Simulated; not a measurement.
Runs of the program on FeSb. The structure is hexagonal, space group P6_3/mmc (No. 194). Conventional cell: a = 4.060 Å, b = 4.060 Å, c = 5.130 Å, α = 90.00°, β = 90.00°, γ = 120.00°. Sb (site symmetry -6m2) has 6 Fe at 2.67 Å as nearest neighbours. Around Fe (site symmetry -3m) lie 2 Fe at 2.56 Å and 6 Sb at 2.67 Å.

| screening (1/Å) | gap on the mesh (eV) | pressure (GPa) | moment (μB) |
| --- | --- | --- | --- |
| 0.4 | none | 10.4 | 5.71 |
| 0.15 | none | 11.7 | 5.96 |
| 0.3 | none | (a) | 5.86 |
| 0.6 | none | (b) | 5.46 |
| 0.2 | none | 11.7 | 5.95 |

Alike in all rows: task single point; level HSE06 form with a typed share of exact exchange; potentials or basis built-in PAW; spin collinear, ferromagnetic start; cell as given; k mesh 4 × 4 × 3; cutoff (eV) 420; smearing fermi-dirac 0.05 eV; the mesh is coarse, so values aren't converged.

**Question.** Fill in the values left out.

**Answer.** (a) 11.2; (b) 9.1.

Caveats: all runs use coarse meshes; the magnetic or orbital state may not be the lowest; only a ferromagnetic start was run, and an antiferromagnetic order may lie lower in energy; the PAW data sets come from PBE, with cores solved anew for the run's functional, which leaves a small shift of forces and pressure; the thresholds are loose for stress.

A k mesh can miss the band edges, and the runs leave out spin-orbit coupling on Sb.

A gap of «none» marks a metal or a gap under the smearing width.

Run times: 5 timed runs behind this (inputs of 4 atoms) took 72 s to 2.3 min of wall time each (median 80 s), on 2 threads of Intel Xeon at 2.7 GHz. Launch command: `dft run input.yaml --threads 2 --pin off --max-ram 5632MiB --backend cpu --events-out ev --progress --plain --runs-dir out`. The hosts were shared, and the program was a development build.
